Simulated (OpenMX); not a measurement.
Runs of OpenMX 3.8.5 on HfS2. It takes space group P-3m1 (No. 164, trigonal). Conventional cell: a = 3.640 Å, b = 3.640 Å, c = 6.056 Å, α = 90.00°, β = 90.00°, γ = 120.00°. Around Hf (site symmetry -3m) lie 6 S at 2.54 Å. Around S (site symmetry 3m) lie 3 Hf at 2.54 Å. The cell is a database's computed one.

```csv
task,level,potentials or basis,spin,k mesh,SCF threshold,max SCF cycles,"grid points, held for all volumes",gap on the mesh (eV),pressure (GPa),V0 of scaled cells (Å³/atom),B0 (GPa),largest force (eV/Å)
band structure,LDA,"OpenMX 2013 LDA set, Hf7.0-s3p2d2f1, S7.0-s2p2d1f1, grid cutoff 400 Ry",off,9 × 9 × 5,1e-08 Ha,100,-,1.06,-3.7,-,-,0.10
band structure,PBE,"OpenMX 2013 PBE set, Hf7.0-s3p2d2f1, S7.0-s2p2d1f1, grid cutoff 400 Ry","non-collinear, zero start, SOC",7 × 7 × 5,1e-07 Ha,100,-,1.20,-,-,-,0.29
band structure,PBE,"OpenMX 2013 PBE set, Hf7.0-s3p2d2, S7.0-s2p2d1, grid cutoff 400 Ry",off,9 × 9 × 5,1e-08 Ha,100,-,1.10,3.2,-,-,0.55
equation of state,LDA,"OpenMX 2013 LDA set, Hf7.0-s3p2d2f1, S7.0-s2p2d1f1, fixed grid of 36 × 36 × 72 points",off,9 × 9 × 5,1e-08 Ha,-,36 × 36 × 72,-,-,(b),104,-
band structure,PBE,"OpenMX 2013 PBE set, Hf7.0-s3p2d2f1, S7.0-s2p2d1f1, grid cutoff 400 Ry",off,9 × 9 × 5,1e-08 Ha,100,-,1.20,2.2,-,-,0.34
equation of state,PBE,"OpenMX 2013 PBE set, Hf7.0-s3p2d2f1, S7.0-s2p2d1f1, fixed grid of 36 × 36 × 72 points",off,9 × 9 × 5,1e-08 Ha,-,36 × 36 × 72,-,-,23.69,(a),-
equation of state,PBE,"OpenMX 2013 PBE set, Hf7.0-s3p2d2, S7.0-s2p2d1, fixed grid of 36 × 36 × 72 points",off,9 × 9 × 5,1e-08 Ha,-,36 × 36 × 72,-,-,23.94,90,-
```

Alike in all rows: cell as given; smearing fermi-dirac 0.05 eV.

Question: Fill in the values left out.

Answer: (a) 92; (b) 22.29.

Caveats: the basis of atomic orbitals isn't converged, which shifts pressures, moduli and gaps; this functional lacks dispersion, which binds the layers, so the pressure and a relaxed spacing across them are unreliable (some runs); spin-orbit coupling is left out, which moves the levels of the heavy elements (some runs); volumes in these bases differ from converged ones by about 1 %, for some elements by several (some runs); the cell was scaled at fixed shape and fractional positions, which overstates the stiffness of a crystal with free parameters, most of all of layers and chains (some runs); total energies with and without spin-orbit coupling shouldn't be compared in this program (some runs).

A k mesh can miss the band edges, and rows without SOC leave out spin-orbit coupling on Hf.

Wall time of the runs with 3 atoms in the input, where recorded: PBE band structure (2 runs), 1.7 to 6.3 min each; LDA band structure, 4.6 min; PBE band structure with spin-orbit coupling, 13 min. They ran on one thread of AMD EPYC 7571 or Intel Xeon 6975P-C (Granite Rapids). Launch command: `openmx HfS2.dat -nt 1 > HfS2.std`. The times give a sense of scale, and aren't a controlled comparison. The hosts were shared, so the times are rough.
